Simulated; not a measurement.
Input and command of a calculation (plane waves; scalar-relativistic PAW potentials unless the input names others):

```yaml
crystal:
  lattice:
    - [3.9373434005, 0.0756316201, 0.2246863061]
    - [0.0756316201, 4.0322793183, -0.0650878781]
    - [0.2857924714, -0.0827893157, 4.74022939]
  atoms:
    - { symbol: Sn, position: [-0.0001382239, 0.5071395602, 0.2427322025] }
    - { symbol: Sn, position: [0.5043327888, 0.0051769754, 0.7557039242] }
    - { symbol: O, position: [-0.0059716157, -0.0205107258, -0.0095716777] }
    - { symbol: O, position: [0.5017770508, 0.5081941902, 0.011135551] }
basis:
  ecutwfc: 420
kpoints:
  mp_grid: { grid: [12, 12, 10] }
hamiltonian:
  xc: pbe
  dispersion: d3bj
  hubbard: { sites: [{ species: Sn, l: f, u_eff: 4.0 }] }
scf:
  occupations: { method: gaussian, width: 0.15 }
  max_iter: 100
output:
  forces: true
  eigenvalues: true
  stress: true
```

```bash
dft run input.yaml --threads 2 --pin off --max-ram 5120MiB --backend cpu --events-out ev --progress --plain --runs-dir out
```

Task: Will this input run?

Result: The program refuses it, because of a U on a shell that isn't there (hamiltonian.hubbard: not typed → {"sites": [{"species": "Sn", "l": "f", "u_eff": 4.0}]}). Without that key it is accepted.

Abridged log:
```
Error: inconsistent input (hamiltonian.hubbard.sites[].l, hamiltonian.hubbard.sites[].shell): the file of Sn doesn't list 4f, and it can't be added: PBE doesn't bind the shell 4f of the free atom, whose level lies at +1.05 eV. Type an atom or ion with it (hamiltonian.pseudopotentials.projection_atoms), take another file or name another shell
```